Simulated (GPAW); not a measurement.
# Sn2Pt (Fm-3m) in GPAW: convergence with bands over the usual count

Aim: find how far bands over the usual count must go before the results for Sn2Pt settle, at PBE. This setting moves, with any that are tied to it; all else stays.

Everything below comes from runs of GPAW 26.7.0. Logs are shortened: lines on timing, memory, paths and dates and some standing lists are left out, and cuts for length are marked. The log counts tension as positive stress, the text compression.

## Step 1: The structure

Symmetry: Fm-3m, No. 225, cubic system. Conventional cell: a = 6.425 Å, b = 6.425 Å, c = 6.425 Å, α = 90.00°, β = 90.00°, γ = 90.00°. Pt (site symmetry m-3m) is surrounded by 8 Sn at 2.78 Å. Around Sn (site symmetry -43m) lie 4 Pt at 2.78 Å.

## Step 2: With bands over the usual count 0.72

The input, run.py:

```python
from ase.dft.bandgap import bandgap
from ase.io import read, write
from ase.units import GPa
from gpaw import GPAW, PW

atoms = read('Sn2Pt.xyz')

calc = GPAW(mode=PW(600),
            xc='PBE',
            kpts={'size': (6, 6, 6), 'gamma': True},
            occupations={'name': 'fermi-dirac', 'width': 0.05},
            nbands=26,
            convergence={'density': 1e-05, 'energy': 1e-05},
            maxiter=100,
            txt='gpaw.txt')
atoms.calc = calc
energy = atoms.get_potential_energy()
forces = atoms.get_forces()
stress = atoms.get_stress()
calc.write('gs.gpw')
write('result.traj', atoms)
print(f'Energy: {energy:.6f} eV')
print('Forces (eV/A):')
print(forces.round(4))
print('Stress (GPa):', (stress / GPa).round(3))
print('Fermi level:', round(calc.get_fermi_level(), 4), 'eV')
print(f'Gap: {bandgap(calc)[0]:.4f} eV, direct: {bandgap(calc, direct=True)[0]:.4f} eV')
```

The input, Sn2Pt.xyz:

```xyz
3
Lattice="0.0000000000 3.2125000000 3.2125000000 3.2125000000 0.0000000000 3.2125000000 3.2125000000 3.2125000000 0.0000000000" Properties=species:S:1:pos:R:3 pbc="T T T"
Pt     0.0000000000      0.0000000000      0.0000000000
Sn     4.8187500000      4.8187500000      4.8187500000
Sn     1.6062500000      1.6062500000      1.6062500000
```

Potentials or basis: GPAW PAW data sets (gpaw-data 1.2.1), pw.

Command:

```console
$ OMP_NUM_THREADS=1 python run.py
```

Run time: 25 s. Hardware: 1 thread of Arm Neoverse V1, shared host; peak memory 0.18 GiB.

Results:

```yaml
Free_energy: -15.7641 eV
Pressure: 5.9 GPa
Band_gap_on_the_k_mesh: none (metal or under the smearing width)
```

## Step 3: With bands over the usual count 0.8

run.py, as its differences from that of step 2:

```diff
@@ -11,3 +11,3 @@
             occupations={'name': 'fermi-dirac', 'width': 0.05},
-            nbands=26,
+            nbands=29,
             convergence={'density': 1e-05, 'energy': 1e-05},
```

Sn2Pt.xyz is that of step 2.

Potentials or basis: GPAW PAW data sets (gpaw-data 1.2.1), pw.

Command:

```console
$ OMP_NUM_THREADS=1 python run.py
```

It took 27 s on 1 thread of Arm Neoverse V1, shared host; peak memory 0.19 GiB.

Results (log left out):

* Free energy: -15.7641 eV
* Pressure: 5.9 GPa
* Band gap on the k mesh: none (metal or under the smearing width)

## Step 4: With bands over the usual count 0.9

run.py, as its differences from that of step 3:

```diff
@@ -11,3 +11,3 @@
             occupations={'name': 'fermi-dirac', 'width': 0.05},
-            nbands=29,
+            nbands=33,
             convergence={'density': 1e-05, 'energy': 1e-05},
```

Sn2Pt.xyz is that of step 3.

Command:

```console
$ OMP_NUM_THREADS=1 python run.py
```

Run time: 30 s. Hardware: 1 thread of Arm Neoverse V1, shared host; peak memory 0.19 GiB.

Results (log left out):

| Property | Result |
| --- | --- |
| Free energy | -15.7641 eV |
| Pressure | 5.9 GPa |
| Band gap on the k mesh | none (metal or under the smearing width) |

## Step 5: With bands over the usual count 1

run.py, as its differences from that of step 4:

```diff
@@ -11,3 +11,3 @@
             occupations={'name': 'fermi-dirac', 'width': 0.05},
-            nbands=33,
+            nbands=36,
             convergence={'density': 1e-05, 'energy': 1e-05},
```

Sn2Pt.xyz is that of step 4.

Command:

```console
$ OMP_NUM_THREADS=1 python run.py
```

It took 33 s on 1 thread of Arm Neoverse V1, shared host; peak memory 0.19 GiB.

The run converged. Its results:

```
Free energy            : -15.7641 eV
Pressure               : 5.9 GPa
Band gap on the k mesh : none (metal or under the smearing width)
```

## Step 6: With bands over the usual count 1.3

run.py, as its differences from that of step 5:

```diff
@@ -11,3 +11,3 @@
             occupations={'name': 'fermi-dirac', 'width': 0.05},
-            nbands=36,
+            nbands=47,
             convergence={'density': 1e-05, 'energy': 1e-05},
```

Sn2Pt.xyz is that of step 5.

Potentials or basis: GPAW PAW data sets (gpaw-data 1.2.1), pw.

Command:

```console
$ OMP_NUM_THREADS=1 python run.py
```

It took 69 s on 1 thread of Arm Neoverse V1, shared host; peak memory 0.2 GiB.

Results (log left out):

```
Free energy            : -15.7641 eV
Pressure               : 5.9 GPa
Band gap on the k mesh : none (metal or under the smearing width)
```

## Step 7: With bands over the usual count 1.7

run.py, as its differences from that of step 6:

```diff
@@ -11,3 +11,3 @@
             occupations={'name': 'fermi-dirac', 'width': 0.05},
-            nbands=47,
+            nbands=62,
             convergence={'density': 1e-05, 'energy': 1e-05},
```

Sn2Pt.xyz is that of step 6.

Command:

```console
$ OMP_NUM_THREADS=1 python run.py
```

Wall time 71 s (1 thread of Arm Neoverse V1, shared host); peak memory 0.2 GiB.

It converged, with:

- Free energy: -15.7641 eV
- Pressure: 5.9 GPa
- Band gap on the k mesh: none (metal or under the smearing width)

## Step 8: With bands over the usual count 2.5

run.py, as its differences from that of step 7:

```diff
@@ -11,3 +11,3 @@
             occupations={'name': 'fermi-dirac', 'width': 0.05},
-            nbands=62,
+            nbands=90,
             convergence={'density': 1e-05, 'energy': 1e-05},
```

Sn2Pt.xyz is that of step 7.

Potentials or basis: GPAW PAW data sets (gpaw-data 1.2.1), pw.

Command:

```console
$ OMP_NUM_THREADS=1 python run.py
```

gpaw.txt:

```text
__  _  _
 | _ |_)|_||  |
 |__||  | ||/\| - 26.7.0

Input parameters:
  mode=PW(ecut=600.0),
  convergence={'density': 1e-05, 'energy': 1e-05},
  kpts=MonkhorstPack(size=(6, 6, 6), gamma=True),
  maxiter=100,
  nbands=90,
  occupations=Occupations(name='fermi-dirac', width=0.05),
  xc=XC(name='PBE')

Diagonalizing LCAO Hamiltonian
Converting LCAO to pw mode

                      Sn

            Sn

       Pt

Atoms  # Å, Bohr magnetons
|   | symbol |        x |        y |        z |    initial magnetic moments |
|---|--------|----------|----------|----------|-----------------------------|
| 0 |     Pt | 0.000000 | 0.000000 | 0.000000 | ( 0.0000,  0.0000,  0.0000) |
| 1 |     Sn | 4.818750 | 4.818750 | 4.818750 | ( 0.0000,  0.0000,  0.0000) |
| 2 |     Sn | 1.606250 | 1.606250 | 1.606250 | ( 0.0000,  0.0000,  0.0000) |

Unit cell  # Å
| periodic |        x |        y |        z |  lengths |    angles |
|----------|----------|----------|----------|----------|-----------|
|      yes | 0.000000 | 3.212500 | 3.212500 | 4.543161 | 60.000000 |
|      yes | 3.212500 | 0.000000 | 3.212500 | 4.543161 | 60.000000 |
|      yes | 3.212500 | 3.212500 | 0.000000 | 4.543161 | 60.000000 |

Number of symmetries: 48
Symmetry operations  # r_c * U_cc + t_c -> r_c
|    | kind |            matrix            |
|----|------|------------------------------|
|  0 |  σ   |  1, 0, 0,  1, 0,-1,  1,-1, 0 |
|  1 |  C2  |  1, 0, 0,  1,-1, 0,  1, 0,-1 |
|  2 |  E   |  1, 0, 0,  0, 1, 0,  0, 0, 1 |
|  3 |  σ   |  1, 0, 0,  0, 0, 1,  0, 1, 0 |
|  4 |  C4  |  1, 0,-1,  1, 0, 0,  1,-1, 0 |
|  5 |  S6  |  1, 0,-1,  1,-1, 0,  1, 0, 0 |
|  6 |  σ   |  1, 0,-1,  0, 1,-1,  0, 0,-1 |
|  7 |  C3  |  1, 0,-1,  0, 0,-1,  0, 1,-1 |
|  8 |  S6  |  1,-1, 0,  1, 0, 0,  1, 0,-1 |
|  9 |  C4  |  1,-1, 0,  1, 0,-1,  1, 0, 0 |
| 10 |  C3  |  1,-1, 0,  0,-1, 1,  0,-1, 0 |
| 11 |  σ   |  1,-1, 0,  0,-1, 0,  0,-1, 1 |
| 12 |  σ   |  0, 1, 0,  1, 0, 0,  0, 0, 1 |
| 13 |  C4  |  0, 1, 0,  0, 1,-1, -1, 1, 0 |
| 14 |  C3  |  0, 1, 0,  0, 0, 1,  1, 0, 0 |
| 15 |  S6  |  0, 1, 0, -1, 1, 0,  0, 1,-1 |
| 16 |  C2  |  0, 1,-1,  1, 0,-1,  0, 0,-1 |
| 17 |  σ   |  0, 1,-1,  0, 1, 0, -1, 1, 0 |
| 18 |  S4  |  0, 1,-1,  0, 0,-1,  1, 0,-1 |
| 19 |  C4  |  0, 1,-1, -1, 1, 0,  0, 1, 0 |
| 20 |  C3  |  0, 0, 1,  1, 0, 0,  0, 1, 0 |
| 21 |  σ   |  0, 0, 1,  0, 1, 0,  1, 0, 0 |
| 22 |  S6  |  0, 0, 1,  0,-1, 1, -1, 0, 1 |
| 23 |  C4  |  0, 0, 1, -1, 0, 1,  0,-1, 1 |
| 24 |  S4  |  0, 0,-1,  1, 0,-1,  0, 1,-1 |
| 25 |  C3  |  0, 0,-1,  0, 1,-1,  1, 0,-1 |
| 26 |  C2  |  0, 0,-1,  0,-1, 0, -1, 0, 0 |
| 27 |  S6  |  0, 0,-1, -1, 0, 0,  0,-1, 0 |
| 28 |  S4  |  0,-1, 1,  1,-1, 0,  0,-1, 0 |
| 29 |  C4  |  0,-1, 1,  0, 0, 1, -1, 0, 1 |
| 30 |  C2  |  0,-1, 1,  0,-1, 0,  1,-1, 0 |
| 31 |  σ   |  0,-1, 1, -1, 0, 1,  0, 0, 1 |
| 32 |  C3  |  0,-1, 0,  1,-1, 0,  0,-1, 1 |
| 33 |  S6  |  0,-1, 0,  0, 0,-1, -1, 0, 0 |
| 34 |  S4  |  0,-1, 0,  0,-1, 1,  1,-1, 0 |
| 35 |  C2  |  0,-1, 0, -1, 0, 0,  0, 0,-1 |
| 36 |  C2  | -1, 1, 0,  0, 1, 0,  0, 1,-1 |
| 37 |  S6  | -1, 1, 0,  0, 1,-1,  0, 1, 0 |
| 38 |  S4  | -1, 1, 0, -1, 0, 1, -1, 0, 0 |
| 39 |  C3  | -1, 1, 0, -1, 0, 0, -1, 0, 1 |
| 40 |  S6  | -1, 0, 1,  0, 0, 1,  0,-1, 1 |
| 41 |  C2  | -1, 0, 1,  0,-1, 1,  0, 0, 1 |
| 42 |  C3  | -1, 0, 1, -1, 1, 0, -1, 0, 0 |
| 43 |  S4  | -1, 0, 1, -1, 0, 0, -1, 1, 0 |
| 44 |  C2  | -1, 0, 0,  0, 0,-1,  0,-1, 0 |
| 45 |  i   | -1, 0, 0,  0,-1, 0,  0, 0,-1 |
| 46 |  σ   | -1, 0, 0, -1, 1, 0, -1, 0, 1 |
| 47 |  C2  | -1, 0, 0, -1, 0, 1, -1, 1, 0 |

BZ-sampling:
  Number of BZ points: 216
  Number of IBZ points: 16

  Monkhorst-Pack size: [6, 6, 6]
  Monkhorst-Pack shift: [0.08333333333333333, 0.08333333333333333, 0.08333333333333333]

K-points  # in reciprocal-cell coordinates
|     |                                coordinates |     weight |
|-----|--------------------------------------------|------------|
|   0 | (  0.00000000,   0.00000000,   0.00000000) | 0.00462963 |
|   1 | (  0.16666667,   0.16666667,   0.00000000) | 0.02777778 |
|   2 | (  0.16666667,   0.16666667,   0.16666667) | 0.03703704 |
|   3 | (  0.33333333,   0.16666667,   0.16666667) | 0.05555556 |
|   4 | (  0.33333333,   0.33333333,  -0.33333333) | 0.05555556 |
|   5 | (  0.33333333,   0.33333333,   0.00000000) | 0.02777778 |
|   6 | (  0.33333333,   0.33333333,   0.16666667) | 0.11111111 |
|   7 | (  0.33333333,   0.33333333,   0.33333333) | 0.03703704 |
|   8 | (  0.50000000,   0.33333333,  -0.33333333) | 0.11111111 |
|   9 | (  0.50000000,   0.33333333,  -0.16666667) | 0.05555556 |
| ... |                                            |            |
|  15 | (  0.50000000,   0.50000000,   0.50000000) | 0.01851852 |

Plane wave coefficients: 2231
Cutoff: 600.0 eV

Spin-components: 1 (collinear spins)
Bands:           90
Projectors:      18
Spin-degeneracy: 2
Datatype:        complex128

Parallelization:
  kpt:    1
  domain: 1
  band:   1

Density:
  Valence electrons: 44.0
  Components: 1
  Grid points: [27 27 27]
  Charge: 0.0  # |e|

Potential:
  Grid points: [27 27 27]

species:
  Pt:
    name:    Platinum
    Z:       78.0
    valence: 16
    core:    62
    charge:  0.0  # [|e|]
    compensation charges:
      type: gauss
      rc: 0.41  # [Å]
      lmax: 2
    cutoffs:
      filter: 2.26  # [Å]
      core: 2.26  # [Å]
    projectors
    | kind |    occ | energy [eV] | rcut [Å] |
    |------|--------|-------------|----------|
    |   6s |  1.000 |      -5.628 |    1.307 |
    |   5p |  6.000 |     -56.051 |    1.371 |
    |   6p |  0.000 |      -0.845 |    1.371 |
    |   5d |  9.000 |      -6.153 |    1.307 |
    |    s |        |      21.583 |    1.307 |
    |    d |        |      21.058 |    1.307 |

    Using partial waves for Pt as LCAO basis

  Sn:
    name:    Tin
    Z:       50.0
    valence: 14
    core:    36
    charge:  0.0  # [|e|]
    compensation charges:
      type: gauss
      rc: 0.38  # [Å]
      lmax: 2
    cutoffs:
      filter: 2.23  # [Å]
      core: 2.35  # [Å]
    projectors
    | kind |    occ | energy [eV] | rcut [Å] |
    |------|--------|-------------|----------|
    |   5s |  2.000 |     -10.538 |    1.201 |
    |   5p |  2.000 |      -3.696 |    1.270 |
    |   4d | 10.000 |     -25.845 |    1.185 |
    |    s |        |      16.674 |    1.201 |
    |    p |        |      23.515 |    1.270 |
    |    d |        |       1.367 |    1.185 |

    Using partial waves for Sn as LCAO basis

Reference energy: -836396.749382  # eV

eigensolver:
  PPCG
  Converge bands: occupied
  niter=2

density mixing:
  MSR1-Mixer
  Pratt-step length: 0.05
  Maximum mixing coefficient: 0.75
  Old densities: 10
  SVD Regularization: 0.005
  Good broyden scale: 1.0
  Trust region scale: 1.0
  Backstep threshold: 4.0
  History deletion threshold: 6.0
  Fourier metric: weight=20.0, sigma=0.015

occupation numbers:
  Fermi-Dirac:
    width: 0.0500  # eV

poisson solver:
  ecut: 4800.0  # eV

xc functional:
  name: PBE with 2 nearest neighbor stencil

convergence criteria:
- Maximum integral of absolute [dens]ity change: 1e-05 electrons / valence electron
- Maximum [total energy] change in last 3 cyles: 1e-05 eV / valence electron
- Maximum integral of absolute [eigenst]ate change: 4e-08 eV^2 / valence electron
maximum number of iterations: 100

SCF iterations
|iter     | |      energy | eigst |  dens |
|---------|-|-------------|-------|-------|
|iter:   1| |  -15.519010 | +0.63 |       |
|iter:   2| |  -16.175984 | -1.30 | -1.43 |
|iter:   3| | -782.472635 | +1.66 | -1.33 |
|iter:   4| |  -16.567894 | +0.86 | -0.09 |
|iter:   5| |  -15.826687 | -2.20 | -1.43 |
|iter:   6| |  -15.973487 | -3.28 | -1.73 |
|iter:   7| |  -15.755827 | -4.07 | -1.67 |
|iter:   8| |  -15.749055 | -4.31 | -2.22 |
|iter:   9| |  -15.750725 | -4.97 | -2.92 |
|iter:  10| |  -15.750779 | -5.28 | -3.17 |
|iter:  11| |  -15.750750c| -7.06 | -3.59 |
|iter:  12| |  -15.750748c| -7.93c| -4.05 |
|iter:  13| |  -15.750748c| -8.45c| -4.36 |
|iter:  14| |  -15.750748c| -9.19c| -5.71c|

Converged in 14 steps
Energy contributions relative to reference atoms: (reference = -836396.749382)

Energy contributions:
  Kinetic:          11.631017
  Coulomb:         -11.139610
  Zero:             -0.545534
  External:          0.000000
  Xc:              -15.683226
  Entropy:          -0.026791
  Spinorbit:         0.000000
  ----------------------------
  Free energy:     -15.764143
  Extrapolated:    -15.750748

dipole moment: (-22.040832, -22.040832, -22.040832)  # |e|*Ang

Fermi level: 9.083
Eigenvalues  # (at kpt = [0.000, 0.000, 0.000])
| band index |      eig [eV] | occ [0-2] |
|------------|---------------|-----------|
|          0 |       -44.217 |     2.000 |
|        ... |               |           |
|         12 |       -12.463 |     2.000 |
|         13 |        -2.675 |     2.000 |
|         14 |         3.798 |     2.000 |
|         15 |         3.798 |     2.000 |
|         16 |         3.798 |     2.000 |
|         17 |         5.442 |     2.000 |
[... 8 lines left out ...]
|         26 |        13.129 |     0.000 |
|         27 |        13.129 |     0.000 |
|        ... |               |           |
|         89 |        61.601 |     0.000 |

No gap
No difference between direct/indirect transitions

Forces  # eV/Ang
|        x |        y |        z |
|----------|----------|----------|
| -0.00000 | -0.00000 |  0.00000 |  # Pt   0
| -0.00000 |  0.00000 |  0.00000 |  # Sn   1
|  0.00000 |  0.00000 | -0.00000 |  # Sn   2

Stress tensor  # eV/Ang^3
|         x |         y |         z |
|-----------|-----------|-----------|
| -0.036787 |  0.000000 | -0.000000 |
|  0.000000 | -0.036787 |  0.000000 |
| -0.000000 |  0.000000 | -0.036787 |

# Writing to gs.gpw (mode='')
```

Wall time 1.9 min (1 thread of Arm Neoverse V1, shared host); peak memory 0.22 GiB.

Results:

| Quantity | Value |
| --- | --- |
| Free energy | -15.7641 eV |
| Pressure | 5.9 GPa |
| Band gap on the k mesh | none (metal or under the smearing width) |

## Step 9: Result

| bands over the usual count | energy less the tightest run, at zero smearing (meV/atom) | SCF cycles | CPU time (s) | peak memory (GiB) |
| --- | --- | --- | --- | --- |
| 0.72 | 0.00 | 10 | 25 | 0.18 |
| 0.8 | 0.00 | 10 | 27 | 0.19 |
| 0.9 | 0.00 | 10 | 30 | 0.19 |
| 1 | 0.00 | 10 | 33 | 0.19 |
| 1.3 | 0.00 | 17 | 69 | 0.2 |
| 1.7 | 0.00 | 13 | 71 | 0.2 |
| 2.5 | 0.00 | 14 | 110 | 0.22 |

Against the tightest run, the energy stays within 1 meV/atom from 0.72 on. The tightest run that finished is the yardstick and may itself not be fully converged.
